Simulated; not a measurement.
**Does relaxation matter for the field gradients of InBi with Si replacing Bi?**

Start: a supercell of InBi (space group P4/nmm) built from a computed structure from the Materials Project (it need not be an observed phase), with all atoms left at the host's positions.

```cif
data_In16SiBi15
_symmetry_space_group_name_H-M 'P4mm'
_symmetry_Int_Tables_number 99
_cell_length_a 9.8216
_cell_length_b 9.8216
_cell_length_c 10.4446
_cell_angle_alpha 90.000
_cell_angle_beta 90.000
_cell_angle_gamma 90.000
loop_
_atom_site_label
_atom_site_type_symbol
_atom_site_symmetry_multiplicity
_atom_site_Wyckoff_symbol
_atom_site_fract_x
_atom_site_fract_y
_atom_site_fract_z
In1 In 4 f 0.5000 0.7500 0.0000
In2 In 4 f 0.5000 0.7500 0.5000
In5 In 4 e 0.0000 0.7500 0.0000
In6 In 4 e 0.0000 0.7500 0.5000
Si Si 1 b 0.5000 0.5000 0.1800
Bi18 Bi 1 b 0.5000 0.5000 0.6800
Bi19 Bi 2 c 0.5000 0.0000 0.1800
Bi20 Bi 2 c 0.5000 0.0000 0.6800
Bi23 Bi 1 a 0.0000 0.0000 0.1800
Bi24 Bi 1 a 0.0000 0.0000 0.6800
Bi25 Bi 4 d 0.2500 0.7500 0.3200
Bi26 Bi 4 d 0.2500 0.7500 0.8200
```

One atom of each set is listed.

Method: Kohn–Sham DFT, PBE, plane waves and PAW, scalar-relativistic, 420 eV cutoff, Γ-centred 2×2×2 k-points, Fermi–Dirac smearing 0.01 eV, cell charge -1.

The largest force at the start is 0.69 eV/Å. Relaxing the ions at fixed cell moves them by 0.208 Å at most (atom 3, In) and 0.107 Å rms.

```csv
site,moved (Å),first shell before,first shell after,V_zz before (10²¹ V/m²),η before
In1,0.208,"1 Si at 3.09 Å, 3 Bi at 3.09 Å, 4 In at 3.47 Å","1 Si at 2.83 Å, 3 Bi at 3.12–3.21 Å, 4 In at 3.27–3.56 Å",0.38,0.46
In2,0.048,"4 Bi at 3.09 Å, 4 In at 3.47 Å","4 Bi at 3.11–3.21 Å, 4 In at 3.46–3.48 Å",-0.59,0.45
In5,0.077,"4 Bi at 3.09 Å, 4 In at 3.47 Å","4 Bi at 3.11–3.16 Å, 4 In at 3.52–3.56 Å",-0.10,0.65
In6,0.030,"4 Bi at 3.09 Å, 4 In at 3.47 Å","4 Bi at 3.11–3.15 Å, 4 In at 3.46–3.48 Å",-0.62,0.55
Si,0.097,4 In at 3.09 Å,4 In at 2.83 Å,-1.34,0.00
Bi18,0.143,4 In at 3.09 Å,"8 In at 3.21–4.07 Å, 4 Bi at 3.59 Å",-1.05,0.00
Bi19,0.001,4 In at 3.09 Å,4 In at 3.11–3.12 Å,-10.21,0.54
Bi20,0.114,4 In at 3.09 Å,4 In at 3.15–3.20 Å,-6.51,0.43
Bi25,0.052,4 In at 3.09 Å,4 In at 3.11 Å,-5.43,0.10
Bi26,0.138,4 In at 3.09 Å,"8 In at 3.16–4.08 Å, 4 Bi at 3.59–3.78 Å",-9.42,0.14
```

(1) What are V_zz and η after the relaxation?

## Answers

(1) 

```
site  V_zz after  η after  change of V_zz
 In1       -6.47     0.28           -6.85
 In2        3.54     0.82               –
 In5        1.26     0.79               –
 In6        0.96     0.10               –
  Si       -1.16     0.00           +0.18
Bi18      -11.23     0.00          -10.18
Bi19        7.80     0.58               –
Bi20       10.62     0.29               –
Bi25       -4.59     0.16           +0.84
Bi26      -11.82     0.08           -2.40
```

The largest change of V_zz along a kept axis is on Bi18, from -1.05 to -11.23. Small gradients that grow severalfold: In1 (0.38 to -6.47), In5 (-0.10 to 1.26). In per cent, |V_zz| changes by -15 to +26 on Bi (all sites that start above 2, bar those whose gradient vanishes or changes sign or whose main axis turns by over 40°). On Bi26, In1 V_xx and V_yy change places (or their axes turn by over 50°), so the two values of η hide a larger change. V_zz changes sign on In1 (axis turned by 16°). On Bi19, Bi20, In6, In2, In5 the largest principal value lies along another axis in the second run, so the two V_zz can't be compared directly. The table leaves out 2 of the 12 sites, with |V_zz| up to 4.52; their tensors move by 0.69 at most along any direction. The statements above cover all sites. The host's own positions weren't relaxed first, so part of the change far from the defect can be the host's relaxation.

The run isn't spin-polarised, and a state with spin may lie lower. The defect repeats with the cell of 32 atoms, so it feels its images: sites between two images don't show the values beside a lone defect, and zeros or small values of η there can come from the images' arrangement. Bi and In carry a gradient in the pure host already, so the values there aren't the defect's effect alone. A uniform background compensates the cell's charge. The defect cell has no gap above 0.1 eV on its mesh, so the values can hang on the smearing and the k-mesh. Spin–orbit coupling is left out, which by the program's warning shifts gradients at and beside heavy atoms such as Bi by some per cent, and by up to a factor of two.
Before: The neighbours have not yet relaxed around the defect (largest force 0.69 eV/Å), so a real crystal will differ.
After: The relaxation keeps the site symmetry 4mm of the start, so the impurity can move only along its axis; a distortion that would localise the partly filled state isn't explored.

Of two timed runs behind this (inputs of 32 atoms), the shorter needed 59 s of wall time and the longer 5.4 min, on 4 threads of Arm Neoverse V1. Launch command: `dft run input.yaml --threads 4 --pin off --max-ram 8192MiB --backend cpu --events-out ev --progress --plain --runs-dir out`. The machines were shared with other jobs. The program was a development build.
